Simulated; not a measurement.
**Sr2SnO4 (I4/mmm): the band gap by level of theory**

All numbers come from a PAW code. Calculated for a static, non-magnetic cell.

A 7-atom cell of Sr2SnO4 started from a crystallographic database, relaxed with r2SCAN. Space group I4/mmm (No. 139), tetragonal; a = 4.057 Å, c = 12.623 Å in the conventional setting, 14.84 Å³ an atom. Around Sr lie 9 O at 2.40–2.88 Å; around Sn lie 6 O at 2.03–2.06 Å; around O lie 1 Sn at 2.06 Å and 5 Sr at 2.40–2.88 Å; around O lie 2 Sn at 2.03 Å and 4 Sr at 2.74 Å.

```
Sr Sn O
1.0
    -2.02841    2.02841    6.31126
     2.02841   -2.02841    6.31126
     2.02841    2.02841   -6.31126
Sr Sn O
2 1 4
Direct
  0.35368 0.35368 0.00000
  0.64632 0.64632 0.00000
  0.00000 0.00000 0.00000
  0.16332 0.16332 0.00000
  0.83668 0.83668 0.00000
  0.00000 0.50000 0.50000
  0.50000 0.00000 0.50000
```

Band edges at fixed r2SCAN geometry:
```tsv
level	k mesh	gap (eV)	kind	edges	least direct gap (eV)
PBE	8×8×8	2.93	indirect	X → Γ	3.31
PBE+SOC	8×8×8	2.94	indirect	X → Γ	3.30
r2SCAN	8×8×8	3.58	indirect	X → Γ	3.96
HSE06	6×6×6	4.51	indirect	X → Γ	4.89
PBE0	6×6×6	5.24	indirect	X → Γ	5.61
```
PBE: smearing of 0.02 eV; the others have fixed occupations.
Wave cutoffs: 420 eV, 500 eV (r2SCAN).

The HSE06 gap is indirect, 4.51 eV (X to Γ), below the direct gap of 4.89 eV at Γ. Spin-orbit coupling changes the PBE gap by 0.00 eV, to 2.94 eV.

r2SCAN covers 41 % of the step from PBE to HSE06. For gaps to 0.1 eV, spin-orbit coupling (up to 0.01 eV here) can be left out. All these functionals give a gap of the same kind, indirect.

Only the levels marked +SOC include spin-orbit coupling.

Timing: 7 timed runs behind this (inputs of 7 atoms) needed 8.5 s to 2.9 min of wall time each (median 57 s), on 2 threads of AMD EPYC 7R13 (Zen 3), plus one NVIDIA H100 GPU for 3 of the runs. Of these: PBE band structure, 8.5 s on 2 threads; PBE relaxation, 57 s on 2 threads; r2SCAN relaxation, 58 s on 2 threads; PBE0 single point, 2.9 min on one NVIDIA H100 GPU, with 2 threads. This isn't a like-for-like benchmark. The hosts were shared with other jobs. The program was a development build.
